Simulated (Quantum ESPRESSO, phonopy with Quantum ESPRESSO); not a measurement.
# NaI (Fm-3m): phonons against volume

Aim: how the vibrations of NaI shift with volume, and the expansion that follows.

Measurements to reproduce:
- volume expansion coefficient 135 1e-6/K near room temperature (given in “Descriptors for thermal expansion in solids”, 2017, arXiv:1701.03966)

Method: DFT PBE, scalar-relativistic, plane waves, GBRV ultrasoft pseudopotentials, in Quantum ESPRESSO 7.5.

Report form: the programs' logs are mostly left out.

## 1. The structure

It takes space group Fm-3m (No. 225, cubic). The conventional cell has a = 6.473 Å, b = 6.473 Å, c = 6.473 Å, α = 90.00°, β = 90.00°, γ = 90.00°. Nearest to Na lie 6 I at 3.24 Å. I has 6 Na at 3.24 Å nearest. Farther neighbours and most contacts between anions are not listed.

## 2. A first coarse run

Before spending time, one coarse run tells the gap and the pressure of the starting cell.

probe.in reads:

```
&control
   calculation = 'scf'
   prefix = 'x'
   outdir = './tmp'
   pseudo_dir = './pseudo'
   tprnfor = .true.
   tstress = .true.
   verbosity = 'high'
/
&system
   ibrav = 0
   nat = 2
   ntyp = 2
   ecutwfc = 45.0
   ecutrho = 270.0
   occupations = 'smearing'
   smearing = 'gaussian'
   degauss = 0.01
/
&electrons
   conv_thr = 1.0d-07
   mixing_beta = 0.7
   electron_maxstep = 100
/
ATOMIC_SPECIES
 Na     22.9898  Na.upf
 I     126.9045  I.upf
CELL_PARAMETERS angstrom
     0.000000000    3.236400000    3.236400000
     3.236400000    0.000000000    3.236400000
     3.236400000    3.236400000    0.000000000
ATOMIC_POSITIONS crystal
 Na     0.000000000   0.000000000   0.000000000
 I      0.500000000   0.500000000   0.500000000
K_POINTS automatic
 6 6 6 0 0 0
```

Command:

```bash
OMP_NUM_THREADS=1 mpirun -n 4 pw.x -nk 4 -in probe.in > probe.out
```

Wall time 6.7 s (4 MPI ranks of Intel Xeon Platinum 8375C at 2.90GHz (Ice Lake), shared host).

Numbers from this step:

```
volume per atom   : 33.90 Å³
pressure          : 0.454 GPa
gap on the k-mesh : 3.640 eV
```

The start is under 0.45 GPa at this level and looks like an insulator or semiconductor on this mesh.

## 3. Finding the static equilibrium

The vibrations must be taken about the equilibrium of this functional, not about the starting cell, so the structure is relaxed.

relax.in reads:

```
&control
   calculation = 'vc-relax'
   prefix = 'x'
   outdir = './tmp'
   pseudo_dir = './pseudo'
   tprnfor = .true.
   tstress = .true.
   forc_conv_thr = 2.0d-05
   etot_conv_thr = 1.0d-07
   nstep = 40
/
&system
   ibrav = 0
   nat = 2
   ntyp = 2
   ecutwfc = 45.0
   ecutrho = 270.0
   occupations = 'fixed'
   nbnd = 10
/
&electrons
   conv_thr = 1.0d-11
   mixing_beta = 0.7
   electron_maxstep = 100
/
&ions
/
&cell
   press_conv_thr = 0.1
/
ATOMIC_SPECIES
 Na     22.9898  Na.upf
 I     126.9045  I.upf
CELL_PARAMETERS angstrom
     0.000000000    3.236400000    3.236400000
     3.236400000    0.000000000    3.236400000
     3.236400000    3.236400000    0.000000000
ATOMIC_POSITIONS crystal
 Na     0.000000000   0.000000000   0.000000000
 I      0.500000000   0.500000000   0.500000000
K_POINTS automatic
 6 6 6 0 0 0
```

Command:

```bash
OMP_NUM_THREADS=1 mpirun -n 4 pw.x -nk 4 -in relax.in > relax.out
```

Elapsed: 35 s, on 4 MPI ranks.

The steps of the relaxation:

| step | energy less that of the first step (eV) | largest force (eV/Å) | volume (Å³) |
| --- | --- | --- | --- |
| 1 | 0.0000 | 0.0000 | 67.80 |
| 2 | -0.0004 | 0.0000 | 67.96 |
| 3 | -0.0009 | 0.0000 | 68.13 |
| 4 | -0.0014 | 0.0000 | 68.39 |
| 5 | -0.0021 | 0.0000 | 68.79 |
| 6 | -0.0026 | 0.0000 | 69.38 |
| 7 | -0.0027 | 0.0000 | 69.73 |
| 8 | -0.0027 | 0.0000 | 69.74 |
| 9 | -0.0029 | 0.0000 | 69.74 |

| conventional cell, symmetrised | before | after | change |
| --- | --- | --- | --- |
| a (Å) | 6.473 | 6.534 | +0.9 % |
| b (Å) | 6.473 | 6.534 | +0.9 % |
| c (Å) | 6.473 | 6.534 | +0.9 % |
| volume (Å³/atom) | 33.90 | 34.87 | +2.9 % |

Final coordinates:

```
CELL_PARAMETERS angstrom
0.00000 3.26701 3.26701
3.26701 0.00000 3.26701
3.26701 3.26701 0.00000
ATOMIC_POSITIONS crystal
Na 0.00000 0.00000 0.00000
I 0.50000 0.50000 0.50000
```

This step gave:

```
volume per atom   : 34.87 Å³
pressure          : 0 GPa
gap on the k-mesh : 3.567 eV
```

After the last step pw.x solved the final cell once more on a basis chosen for it, which moves the energy without moving the atoms.

## 4. Self-consistent run

A tight ground state at this cell gives the energy of this member; its pressure is the stress at this cutoff, which can carry an offset from the finite basis.

scf.in reads:

```
&control
   calculation = 'scf'
   prefix = 'x'
   outdir = './tmp'
   pseudo_dir = './pseudo'
   tprnfor = .true.
   tstress = .true.
/
&system
   ibrav = 0
   nat = 2
   ntyp = 2
   ecutwfc = 45.0
   ecutrho = 270.0
   occupations = 'fixed'
   nbnd = 10
/
&electrons
   conv_thr = 1.0d-12
   mixing_beta = 0.7
   electron_maxstep = 100
/
ATOMIC_SPECIES
 Na     22.9898  Na.upf
 I     126.9045  I.upf
CELL_PARAMETERS angstrom
     0.000000000    3.267014140    3.267014140
     3.267014140    0.000000000    3.267014140
     3.267014140    3.267014140    0.000000000
ATOMIC_POSITIONS crystal
 Na     0.000000000   0.000000000   0.000000000
 I      0.500000000   0.500000000   0.500000000
K_POINTS automatic
 6 6 6 0 0 0
```

Command:

```bash
OMP_NUM_THREADS=1 mpirun -n 4 pw.x -nk 4 -in scf.in > scf.out
```

The job ended after 7.3 s (4 MPI ranks; 28 s of CPU time).

On a basis chosen for the relaxed cell the pressure is 0 GPa, small enough for phonons.

## 5. Zone-centre response

In a polar crystal the Born charges and ε∞ give the long-range dipole term that a finite supercell misses. They are those of this k-mesh and were not tested on a denser one; where the gap is small they converge slowly, and the LO modes with them.

ph.in reads:

```
phonons
&inputph
   prefix = 'x'
   outdir = './tmp'
   fildyn = 'x.dyn'
   tr2_ph = 1.0d-18
   epsil = .true.
/
0.000000000 0.000000000 0.000000000
```

scf.in is that of step 4.

Command:

```bash
OMP_NUM_THREADS=1 mpirun -n 4 ph.x -nk 4 -in ph.in > ph.out
```

Wall time 81 s (4 MPI ranks); 5.4 min of CPU time.

This step gave:

```yaml
gamma_frequencies: 2.99, 2.99, 2.99, 103.5, 103.5, 103.5 cm⁻¹ (negative: imaginary)
gamma_symmetry: T_1u G_15 G_4- I, T_1u G_15 G_4- I, T_1u G_15 G_4- I, T_1u G_15 G_4- I, T_1u G_15 G_4- I, T_1u G_15 G_4- I
```

ε∞:

```
3.36 0.00 0.00
0.00 3.36 0.00
0.00 0.00 3.36
```

Born charge (rows field, columns displacement), before the sum rule (e), principal values of the symmetric part by kind of site:

| atom | atoms with these values | low | middle | high | mean |
| --- | --- | --- | --- | --- | --- |
| Na1 | 1 | 1.21 | 1.21 | 1.21 | 1.21 |
| I2 | 1 | -1.22 | -1.22 | -1.22 | -1.22 |

In full for I2:

```
-1.22  0.00  0.00
 0.00 -1.22  0.00
 0.00  0.00 -1.22
```

The Born charges sum to zero within 0.0077 e; the rest is removed before use. Acoustic frequencies in this log differ from zero by the error of the sum rule, which ph.x does not impose.

## 6. A displaced supercell, k-mesh 3×3×3

One atom (for the harmonic constants) or a pair of atoms (for the cubic ones) is moved by a few hundredths of an ångström; the forces on all atoms give a column of force constants. The threshold is tight because the forces are small.

System of this step: NaI. Symmetry: Imm2, No. 44, orthorhombic system. Conventional cell: a = 9.241 Å, b = 13.068 Å, c = 9.241 Å, α = 90.00°, β = 90.00°, γ = 90.00°. Nearest to Na lie 6 I at 3.25 to 3.28 Å. Nearest to Na lie 6 I at 3.27 Å. Na has 6 I at 3.27 Å nearest. Nearest to I lie 6 Na at 3.27 Å. Farther neighbours and most contacts between anions are not listed.

disp-00001.in reads:

```
&control
   calculation = 'scf'
   prefix = 'x'
   outdir = './tmp'
   pseudo_dir = './pseudo'
   tprnfor = .true.
   disk_io = 'none'
/
&system
   ibrav = 0
   nat = 16
   ntyp = 2
   ecutwfc = 45.0
   ecutrho = 270.0
   occupations = 'fixed'
   nbnd = 66
/
&electrons
   conv_thr = 1.0d-11
   mixing_beta = 0.7
   electron_maxstep = 100
/
ATOMIC_SPECIES
 Na     22.9898  Na.upf
 I     126.9045  I.upf
CELL_PARAMETERS angstrom
     0.000000000    6.534028280    6.534028280
     6.534028280    0.000000000    6.534028280
     6.534028280    6.534028280    0.000000000
ATOMIC_POSITIONS crystal
 Na     0.002164382   0.000000000   0.000000000
 Na     0.500000000   0.000000000   0.000000000
 Na     0.000000000   0.500000000   0.000000000
 Na     0.500000000   0.500000000   0.000000000
 Na     0.000000000   0.000000000   0.500000000
 Na     0.500000000   0.000000000   0.500000000
 Na     0.000000000   0.500000000   0.500000000
 Na     0.500000000   0.500000000   0.500000000
 I      0.250000000   0.250000000   0.250000000
 I      0.750000000   0.250000000   0.250000000
 I      0.250000000   0.750000000   0.250000000
 I      0.750000000   0.750000000   0.250000000
 I      0.250000000   0.250000000   0.750000000
 I      0.750000000   0.250000000   0.750000000
 I      0.250000000   0.750000000   0.750000000
 I      0.750000000   0.750000000   0.750000000
K_POINTS automatic
 3 3 3 0 0 0
```

Command:

```bash
OMP_NUM_THREADS=1 mpirun -n 2 pw.x -nk 2 -in disp-00001.in > disp-00001.out
```

Elapsed: 3.4 min, on 2 MPI ranks; 6.7 min of CPU time.

At this level the gap is 3.57 eV on the k-mesh of the self-consistent run, which can miss the band edges.

## 7. Forces on a displaced cell, k-mesh 3×3×3

disp-00002.in, as its differences from disp-00001.in of step 6:

```diff
@@ -30,3 +30,3 @@
 ATOMIC_POSITIONS crystal
- Na     0.002164382   0.000000000   0.000000000
+ Na     0.000000000   0.000000000   0.000000000
  Na     0.500000000   0.000000000   0.000000000
@@ -38,3 +38,3 @@
  Na     0.500000000   0.500000000   0.500000000
- I      0.250000000   0.250000000   0.250000000
+ I      0.252164382   0.250000000   0.250000000
  I      0.750000000   0.250000000   0.250000000
```

Command:

```bash
OMP_NUM_THREADS=1 mpirun -n 2 pw.x -nk 2 -in disp-00002.in > disp-00002.out
```

It took 4.2 min on 2 MPI ranks; 8.4 min of CPU time.

## 8. Phonons, k-mesh 6×6×6, supercell k mesh 3×3×3

This step: DFT PBE, scalar-relativistic, plane waves, GBRV ultrasoft pseudopotentials (phonopy with Quantum ESPRESSO 4.10.0 / 7.5).

It took 4.2 min on 4 threads; 15 min of CPU time.

This step gave:

```
point group                              : m-3m
highest frequency                        : 164.1 cm⁻¹
Debye temperature from the second moment : 171 K
lowest frequency on the path             : 0 cm⁻¹
zero-point energy                        : 0.03115 eV/cell
Γ frequencies                            : 0, 0, 0, 103.5, 103.5, 103.5 cm⁻¹ (negative: imaginary)
```

Phonopy, LO-TO term from ph.x's tensors. Phonon branches along the path, in cm⁻¹:

| point | branch 1 | branch 2 | branch 3 | branch 4 | branch 5 | branch 6 |
| --- | --- | --- | --- | --- | --- | --- |
| Γ | 0 | 0 | 0 | 104 | 104 | 163 |
| halfway | 30 | 30 | 62 | 112 | 112 | 139 |
| X | 39 | 39 | 60 | 107 | 107 | 113 |
| halfway | 40 | 46 | 59 | 106 | 111 | 114 |
| U | 42 | 55 | 58 | 103 | 117 | 122 |
| jump to K | 42 | 55 | 58 | 103 | 117 | 122 |
| halfway | 34 | 42 | 60 | 95 | 116 | 155 |
| Γ | 0 | 0 | 0 | 104 | 104 | 163 |
| halfway | 34 | 34 | 53 | 103 | 103 | 164 |
| L | 46 | 46 | 74 | 103 | 103 | 164 |
| halfway | 46 | 50 | 67 | 102 | 110 | 145 |
| W | 50 | 50 | 56 | 110 | 116 | 116 |
| halfway | 43 | 48 | 57 | 109 | 111 | 115 |
| X | 39 | 39 | 60 | 107 | 107 | 113 |

Harmonic. Thermo, by row:

| T (K) | F_vib (meV/atom) | S (J/mol-atom/K) | C_V (J/mol-atom/K) |
| --- | --- | --- | --- |
| 0 | 15.58 | 0 | 0 |
| 50 | 13.33 | 11.67 | 15.76 |
| 100 | 3.63 | 24.92 | 21.76 |
| 150 | -11.8 | 34.11 | 23.41 |
| 200 | -31.32 | 40.95 | 24.06 |
| 250 | -54 | 46.36 | 24.37 |
| 300 | -79.21 | 50.81 | 24.54 |
| 350 | -106.5 | 54.61 | 24.64 |
| 400 | -135.7 | 57.9 | 24.71 |
| 450 | -166.5 | 60.82 | 24.76 |
| 500 | -198.7 | 63.43 | 24.79 |
| 550 | -232.2 | 65.79 | 24.82 |
| 600 | -266.9 | 67.95 | 24.84 |
| 650 | -302.6 | 69.94 | 24.85 |
| 700 | -339.3 | 71.78 | 24.86 |
| 750 | -377 | 73.5 | 24.87 |
| 800 | -415.5 | 75.1 | 24.88 |
| 850 | -454.8 | 76.61 | 24.89 |
| 900 | -494.9 | 78.03 | 24.89 |
| 950 | -535.6 | 79.38 | 24.9 |
| 1000 | -577.1 | 80.66 | 24.9 |

Phonopy on the run's constants, 15x15x15 mesh, Gaussian sigma 2.0 cm⁻¹. The modes by wavenumber; read off at these points; values in 1/cm⁻¹/cell:

| wavenumber (cm⁻¹) | I | Na |
| --- | --- | --- |
| -5.0 | 3.6e-6 | 0 |
| 0.0 | 1.5e-4 | 3.0e-5 |
| 5.0 | 8.1e-5 | 1.6e-5 |
| 10.0 | 0.00150 | 2.6e-4 |
| 15.0 | 0.00273 | 4.4e-4 |
| 20.0 | 0.00553 | 8.3e-4 |
| 25.0 | 0.0112 | 0.00151 |
| 30.0 | 0.0189 | 0.00233 |
| 35.0 | 0.0359 | 0.00406 |
| 40.0 | 0.0812 | 0.00873 |
| 45.0 | 0.124 | 0.00791 |
| 45.9 | 0.128 | 0.00741 |
| 50.0 | 0.0847 | 0.00502 |
| 55.0 | 0.0326 | 0.00269 |
| 60.0 | 0.0466 | 0.00382 |
| 65.0 | 0.0767 | 0.00388 |
| 70.0 | 0.0327 | 9.8e-4 |
| 75.0 | 0.00426 | 6.5e-5 |
| 80.0 | 2.7e-5 | 0 |
| 85.0 | 0 | 0 |
| 90.0 | 8.3e-7 | 2.2e-4 |
| 95.0 | 5.6e-4 | 0.0198 |
| 100.0 | 0.00481 | 0.0831 |
| 102.9 | 0.00815 | 0.103 |
| 105.0 | 0.00943 | 0.0984 |
| 110.0 | 0.0107 | 0.0915 |
| 115.0 | 0.00844 | 0.0703 |
| 120.0 | 0.00226 | 0.0241 |
| 125.0 | 6.7e-4 | 0.0159 |
| 130.0 | 4.5e-4 | 0.0168 |
| 135.0 | 3.5e-4 | 0.0177 |
| 140.0 | 3.9e-4 | 0.0210 |
| 145.0 | 4.6e-4 | 0.0189 |
| 150.0 | 7.3e-4 | 0.0256 |
| 155.0 | 0.00103 | 0.0221 |
| 160.0 | 0.0016 | 0.0240 |
| 165.0 | 5.0e-4 | 0.00736 |
| 170.0 | 0 | 3.9e-5 |
| 175.0 | 0 | 0 |

No LO-TO term. Modes at Γ, with each element's share of the kinetic energy:

| mode | frequency (cm⁻¹) | symmetry | Na % | I % |
| --- | --- | --- | --- | --- |
| 1 | 0.0 | T1u | 15 | 85 |
| 2 | 0.0 | T1u | 15 | 85 |
| 3 | 0.0 | T1u | 15 | 85 |
| 4 | 103.5 | T1u | 85 | 15 |
| 5 | 103.5 | T1u | 85 | 15 |
| 6 | 103.5 | T1u | 85 | 15 |

Displacements in mode 4 (103.5 cm⁻¹), the largest set to 1:
```
Na1  1.00  0.00  0.00
I2  -0.18  0.00  0.00
```

No mode is imaginary beyond numerical noise along the path.

The time given is that of the 2 pw.x runs on displaced cells behind this step.

The supercell is 7.5 Å across at its narrowest and was not tested against a larger one: only its own wavevectors are exact, and acoustic branches between them, with the entropy at low temperature, can be off.

## 9. Self-consistent run, V/V0 1.02

This step: DFT PBE, scalar-relativistic, plane waves, GBRV ultrasoft pseudopotentials (Quantum ESPRESSO 7.5).

System of this step: NaI. It takes space group Fm-3m (No. 225, cubic). Conventional cell: a = 6.577 Å, b = 6.577 Å, c = 6.577 Å, α = 90.00°, β = 90.00°, γ = 90.00°. Nearest to Na lie 6 I at 3.29 Å. Nearest to I lie 6 Na at 3.29 Å. Farther neighbours and most contacts between anions are not listed.

Changes to scf.in since step 5:

```diff
@@ -26,5 +26,5 @@
 CELL_PARAMETERS angstrom
-     0.000000000    3.267014140    3.267014140
-     3.267014140    0.000000000    3.267014140
-     3.267014140    3.267014140    0.000000000
+     0.000000000    3.288650626    3.288650626
+     3.288650626    0.000000000    3.288650626
+     3.288650626    3.288650626    0.000000000
 ATOMIC_POSITIONS crystal
```

Command:

```bash
OMP_NUM_THREADS=1 mpirun -n 4 pw.x -nk 4 -in scf.in > scf.out
```

Run time: 7.7 s. Hardware: 4 MPI ranks.

At this level the gap is 3.52 eV on the k-mesh of the self-consistent run, which can miss the band edges.

## 10. Born charges and dielectric tensor

ph.in is that of step 5.

scf.in is that of step 9.

Command:

```bash
OMP_NUM_THREADS=1 mpirun -n 4 ph.x -nk 4 -in ph.in > ph.out
```

Elapsed: 78 s, on 4 MPI ranks; 5.2 min of CPU time.

The Born charges sum to zero within 0.0076 e; the rest is removed before use. Acoustic frequencies in this log differ from zero by the error of the sum rule, which ph.x does not impose.

## 11. A displaced supercell, k-mesh 2×2×2

System of this step: NaI. The structure is orthorhombic, space group Imm2 (No. 44). The conventional cell has a = 9.302 Å, b = 13.155 Å, c = 9.302 Å, α = 90.00°, β = 90.00°, γ = 90.00°. Nearest to Na lie 6 I at 3.27 to 3.30 Å. Nearest to Na lie 6 I at 3.29 Å. Na has 6 I at 3.29 Å nearest. Nearest to I lie 6 Na at 3.29 Å. Farther neighbours and most contacts between anions are not listed.

Changes to disp-00001.in since step 6:

```diff
@@ -26,7 +26,7 @@
 CELL_PARAMETERS angstrom
-     0.000000000    6.534028280    6.534028280
-     6.534028280    0.000000000    6.534028280
-     6.534028280    6.534028280    0.000000000
+     0.000000000    6.577301252    6.577301252
+     6.577301252    0.000000000    6.577301252
+     6.577301252    6.577301252    0.000000000
 ATOMIC_POSITIONS crystal
- Na     0.002164382   0.000000000   0.000000000
+ Na     0.002150143   0.000000000   0.000000000
  Na     0.500000000   0.000000000   0.000000000
@@ -47,2 +47,2 @@
 K_POINTS automatic
- 3 3 3 0 0 0
+ 2 2 2 0 0 0
```

Command:

```bash
OMP_NUM_THREADS=1 mpirun -n 2 pw.x -nk 2 -in disp-00001.in > disp-00001.out
```

Elapsed: 3.5 min, on 2 MPI ranks; 7 min of CPU time.

A gap read on the k-mesh alone can miss the band edges.

## 12. Phonons, k-mesh 4×4×4, supercell k mesh 2×2×2

This step: DFT PBE, scalar-relativistic, plane waves, GBRV ultrasoft pseudopotentials (phonopy with Quantum ESPRESSO 4.10.0 / 7.5).

The job ended after 3.8 min (4 threads; 15 min of CPU time).

No mode is imaginary beyond numerical noise along the path. The highest zone-centre mode (no LO–TO term) moved by -6.2 % for a volume change of +2.0 %.

The time given is that of the 2 pw.x runs on displaced cells behind this step.

## 13. Self-consistent run, V/V0 0.98

This step: DFT PBE, scalar-relativistic, plane waves, GBRV ultrasoft pseudopotentials (Quantum ESPRESSO 7.5).

System of this step: NaI. It takes space group Fm-3m (No. 225, cubic). Conventional cell: a = 6.490 Å, b = 6.490 Å, c = 6.490 Å, α = 90.00°, β = 90.00°, γ = 90.00°. Na has 6 I at 3.25 Å nearest. Nearest to I lie 6 Na at 3.25 Å. Farther neighbours and most contacts between anions are not listed.

Changes to scf.in since step 10:

```diff
@@ -26,5 +26,5 @@
 CELL_PARAMETERS angstrom
-     0.000000000    3.288650626    3.288650626
-     3.288650626    0.000000000    3.288650626
-     3.288650626    3.288650626    0.000000000
+     0.000000000    3.245087210    3.245087210
+     3.245087210    0.000000000    3.245087210
+     3.245087210    3.245087210    0.000000000
 ATOMIC_POSITIONS crystal
```

Command:

```bash
OMP_NUM_THREADS=1 mpirun -n 4 pw.x -nk 4 -in scf.in > scf.out
```

Run time: 5.8 s. Hardware: 4 MPI ranks.

The run ends at a pressure of 0.32 GPa.

## 14. Born charges and dielectric tensor

ph.in is that of step 10.

scf.in is that of step 13.

Command:

```bash
OMP_NUM_THREADS=1 mpirun -n 4 ph.x -nk 4 -in ph.in > ph.out
```

The job ended after 90 s (4 MPI ranks; 6 min of CPU time).

ε∞:

```
3.39 0.00 0.00
0.00 3.39 0.00
0.00 0.00 3.39
```

The Born charges sum to zero within 0.0081 e; the rest is removed before use. Acoustic frequencies in this log differ from zero by the error of the sum rule, which ph.x does not impose.

## 15. Forces on a displaced cell, k-mesh 3×3×3 (run 2)

System of this step: NaI. The structure is orthorhombic, space group Imm2 (No. 44). Conventional cell: a = 9.178 Å, b = 12.980 Å, c = 9.178 Å, α = 90.00°, β = 90.00°, γ = 90.00°. Na has 6 I at 3.23 to 3.26 Å nearest. Nearest to Na lie 6 I at 3.25 Å. Na has 6 I at 3.25 Å nearest. I has 6 Na at 3.25 Å nearest. Farther neighbours and most contacts between anions are not listed.

Changes to disp-00001.in since step 11:

```diff
@@ -26,7 +26,7 @@
 CELL_PARAMETERS angstrom
-     0.000000000    6.577301252    6.577301252
-     6.577301252    0.000000000    6.577301252
-     6.577301252    6.577301252    0.000000000
+     0.000000000    6.490174420    6.490174420
+     6.490174420    0.000000000    6.490174420
+     6.490174420    6.490174420    0.000000000
 ATOMIC_POSITIONS crystal
- Na     0.002150143   0.000000000   0.000000000
+ Na     0.002179007   0.000000000   0.000000000
  Na     0.500000000   0.000000000   0.000000000
@@ -47,2 +47,2 @@
 K_POINTS automatic
- 2 2 2 0 0 0
+ 3 3 3 0 0 0
```

Command:

```bash
OMP_NUM_THREADS=1 mpirun -n 2 pw.x -nk 2 -in disp-00001.in > disp-00001.out
```

Elapsed: 5 min, on 2 MPI ranks.

(Part 1 of 2 ends here.)

[Logs are printed without paths, hosts, clocks, repeated set-up lines and the standing remarks that a program may print on its own settings, such as how far it seeks lower states.]

[Hosts, paths, dates, database ids (printed as entryN), source tags and the programs' standing remarks are cut or masked in the printed files.]

[A step with changed settings may run another functional than the one named; its input shows which.]

[Of the runs on displaced cells, only some may be shown.]
